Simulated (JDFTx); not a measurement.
NiHg, 2 atoms in the cell. It takes space group P4/mmm (No. 123, tetragonal). Conventional cell: a = 2.984 Å, b = 2.984 Å, c = 3.140 Å, α = 90.00°, β = 90.00°, γ = 90.00°. Hg (site symmetry 4/mmm) is surrounded by 8 Ni at 2.63 Å and 4 Hg at 2.98 Å. Around Ni (site symmetry 4/mmm) lie 8 Hg at 2.63 Å and 4 Ni at 2.98 Å. 

```yaml
Program: JDFTx 1.7.0 (patched build)
Task: single point
Functional: PBE
Potentials_or_basis: PseudoDojo-SR-PBE-0.5-standard
Cutoff: 1333 eV
Density_cutoff: 10667 eV
k_mesh: 9 × 9 × 9
Occupations: fermi-dirac, width 0.05 eV
Spin: collinear spin, ferromagnetic start
Starting_moments: "[0.0, 1.0] μB"
Density_cutoff_over_wavefunction_cutoff: 8
Max_SCF_steps: 100
SCF_threshold_on_the_energy: 1e-09 Ha
Solver_of_the_electrons: scf
Further_solve_for_the_empty_bands: yes
```

Potentials or basis: PseudoDojo-SR-PBE-0.5-standard.

Run with:

```sh
$ jdftx -c 1 -i NiHg.in -o NiHg.out
```

Hardware: 1 thread of Arm Neoverse V2 (shared host).

Problem. Estimate the wall time of this run.

Solution. Wall time 7.9 min on 1 thread of Arm Neoverse V2 (shared host), peak memory 0.55 GiB. Counts: scf iterations 12, bands 27, k points 75, plane waves 3090.
